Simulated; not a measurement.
**CaSi2: frozen-core PAW against all-electron methods**

```yaml
crystal:
  lattice:
    - [3.85000, 0.00000, 0.00000]
    - [-1.92500, 3.33420, 0.00000]
    - [0.00000, 0.00000, 5.14800]
  atoms:
    - { symbol: Ca, position: [0.00000, 0.00000, 0.00000] }
    - { symbol: Si, position: [0.33333, 0.66667, 0.40000] }
    - { symbol: Si, position: [0.66667, 0.33333, 0.60000] }
```

Atom numbers follow the list: Ca1, Si2, Si3.

The cell comes from COD entry 1536814, which wasn't checked; take it as a given geometry. The listed cell was then made from it by scaling, straining or moving an atom.

All numbers are computed: DFT, LDA, PAW with the program's default frozen-core files, scalar-relativistic; DFT, LDA, all-electron LAPW, scalar-relativistic.

For PAW: a Γ-centred 11×11×7 k mesh, Fermi–Dirac smearing of 0.08 eV, cutoff 420 eV, no spin polarisation; the PAW files were made with PBE, and the program remakes their frozen cores for this functional. LAPW targets a basis error of 0.5 meV/atom. The runs share mesh, smearing and spin set-up. Plane-wave (PAW) pressures include the program's estimate of the Pulay term.

Stress and pressure are positive in compression.

PAW results:

```json
{"quantity": "pressure (GPa)", "PAW": "-4.35"}
{"quantity": "stress xx (GPa)", "PAW": "-3.19"}
{"quantity": "stress zz (GPa)", "PAW": "-6.66"}
{"quantity": "force on Si2, z (eV/Å)", "PAW": "0.805"}
```

What does all-electron LAPW give for the same quantities?


| quantity | LAPW |
| --- | --- |
| pressure (GPa) | -4.37 |
| stress xx (GPa) | -3.20 |
| stress zz (GPa) | -6.70 |
| force on Si2, z (eV/Å) | 0.808 |

Of two timed runs behind this (inputs of 3 atoms), the shorter took 5.6 s of wall time and the longer 28 s, on one thread of Arm Neoverse V1. Launch command: `dft run input.yaml --threads 1 --pin off --max-ram 4096MiB --backend cpu --events-out ev --progress --plain --runs-dir out`. The hosts were shared, and the program was a development build.
